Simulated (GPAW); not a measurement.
Write an ASE script for GPAW 26.7.0 that does the following.

| Property | Result |
| --- | --- |
| Task | relaxation of cell and atoms |
| Functional | PBEsol |
| Dispersion | D3 |
| Potentials or basis | PAW data sets generated in the run's folder for this functional |
| Cutoff | 600 eV |
| Basis | pw |
| k mesh | 12 × 12 × 12 |
| Occupations | fermi-dirac, width 0.05 eV |
| Spin | no spin polarisation |
| Maxiter | 150 |
| Optimizer | BFGS |
| Fmax | 0.02 eV/Å |
| Max steps | 60 |
| Convergence | density=1e-05 forces=0.0001 |

Crystal: Pt.

```
CELL_PARAMETERS angstrom
0.00000 1.96090 1.96090
1.96090 0.00000 1.96090
1.96090 1.96090 0.00000
ATOMIC_POSITIONS crystal
Pt 0.00000 0.00000 0.00000
```

The input as run:

run.py

```python
from ase import Atoms
from ase.calculators.mixing import SumCalculator
from ase.filters import FrechetCellFilter
from ase.io import write
from ase.optimize import BFGS
from dftd3.ase import DFTD3
from gpaw import GPAW, PW, setup_paths

setup_paths.insert(0, '.')

atoms = Atoms(['Pt'],
              cell=[[0.0, 1.9609, 1.9609],
                    [1.9609, 0.0, 1.9609],
                    [1.9609, 1.9609, 0.0]],
              scaled_positions=[[0.0, 0.0, 0.0]],
              pbc=True)

calc = GPAW(mode=PW(600),
            xc='PBEsol',
            kpts={'size': (12, 12, 12), 'gamma': True},
            occupations={'name': 'fermi-dirac', 'width': 0.05},
            nbands=17,
            convergence={'density': 1e-05, 'forces': 0.0001},
            maxiter=150,
            txt='gpaw.txt')
atoms.calc = SumCalculator([calc, DFTD3(method='pbesol', damping='d3zero')])
opt = BFGS(FrechetCellFilter(atoms), trajectory='relax.traj', logfile='-')
done = opt.run(fmax=0.02, steps=60)
calc.write('gs.gpw')
write('result.traj', atoms)
print('Converged:', done)
print('Cell:', atoms.cell.cellpar().round(4))
print('Volume:', round(atoms.get_volume(), 4))
print(atoms.get_scaled_positions().round(5))
```

Potentials or basis: PAW data sets generated in the run's folder for this functional, pw.

Run with:

```bash
$ gpaw-setup -f PBEsol Pt
$ OMP_NUM_THREADS=1 python run.py
```

It gave:

```
Relaxed volume                         : 14.62 Å³/atom
Relaxed cell                           : a = 2.744 Å, b = 2.744 Å, c = 2.744 Å, α = 60.00°, β = 60.00°, γ = 60.00°
Space group after relaxing (to 0.05 Å) : Fm-3m (No. 225)
Energy gained by relaxing              : 13.4 meV/atom
Ionic steps                            : 3
Pressure after relaxing                : -0.1 GPa
Band gap on the k mesh                 : none (metal or under the smearing width)
Dispersion energy per atom             : -0.645 eV
```

Caveat: the real-space grid changes only in steps as the cell moves; pairwise dispersion overbinds metals, which lowers pressure and volume.

Run time: 33 s on 1 thread of Arm Neoverse V1 (shared host), peak memory 0.16 GiB.
